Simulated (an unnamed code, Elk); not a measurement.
# Do two all-electron codes agree on LaSb?

```
La Sb
1.0
     0.00000    3.24500    3.24500
     3.24500    0.00000    3.24500
     3.24500    3.24500    0.00000
La Sb
1 1
Direct
  0.00000 0.00000 0.00000
  0.50000 0.50000 0.50000
```

Atom numbers follow the list: La1, Sb2.

The conventional cell has a = 6.490 Å, b = 6.490 Å, c = 6.490 Å, α = 90.00°, β = 90.00°, γ = 90.00°. Around La (atom 1) lie 6 Sb at 3.25 Å. Sb (atom 2) is surrounded by 6 La at 3.25 Å.

The cell is COD entry 1537613, as deposited and not checked against the literature; nothing was relaxed.

Spin–orbit coupling is left out, though it moves levels of the heavy atoms by tenths of an eV or more.

Levels of theory: DFT, PBE, all-electron LAPW, scalar-relativistic (unnamed code); DFT, PBE, all-electron APW+lo, Dirac cores, scalar-relativistic bands (Elk 11.2.3 with local patches).

For LAPW: a Γ-centred 10×10×10 k mesh, Fermi–Dirac smearing of 0.05 eV, basis error target 1 meV/atom, no spin polarisation. Elk uses a Γ-centred 9×9×9 k mesh, Fermi–Dirac smearing of 0.0816 eV, R·Kmax = 8 on the mean sphere radius, lmax = 10; local orbitals for empty d or f shells were added to the species files.

Levels are in eV from the Fermi level of each run, named by the unnamed code's filling and matched by band index.

```csv
quantity,unnamed code,Elk,difference
"third level below zero at W (0.500, 0.250, 0.750)",-1.757,-1.765,-0.008
"highest filled level at W (0.500, 0.250, 0.750)",-1.387,-1.393,-0.006
"lowest empty level at W (0.500, 0.250, 0.750)",1.710,1.710,0.000
"third empty level at W (0.500, 0.250, 0.750)",2.151,2.157,+0.006
"third level below zero at X (0.500, 0.000, 0.500)",-0.280,-0.285,-0.005
"highest filled level at X (0.500, 0.000, 0.500)",-0.249,-0.257,-0.008
"lowest empty level at X (0.500, 0.000, 0.500)",2.106,2.107,+0.001
"third empty level at X (0.500, 0.000, 0.500)",2.182,2.192,+0.010
"third level below zero at L (0.500, 0.500, 0.500)",-3.226,-3.234,-0.008
"highest filled level at L (0.500, 0.500, 0.500)",-1.643,-1.651,-0.008
"lowest empty level at L (0.500, 0.500, 0.500)",1.818,1.826,+0.008
"third empty level at L (0.500, 0.500, 0.500)",2.042,2.044,+0.002
```

Task: How closely do the listed levels (all under 8 eV) agree, and where least?

Result: On average within 6 meV; the largest difference is 10 meV, for the third empty level at X (0.500, 0.000, 0.500). Mesh, smearing or basis can differ between the runs, so the differences give a measure of numerical error and don't rank the programs.

Wall time of the runs with 2 atoms in the input: unnamed code, 22 s on one thread (processor not recorded). Some hosts were shared with other jobs. The unnamed code was a development build.
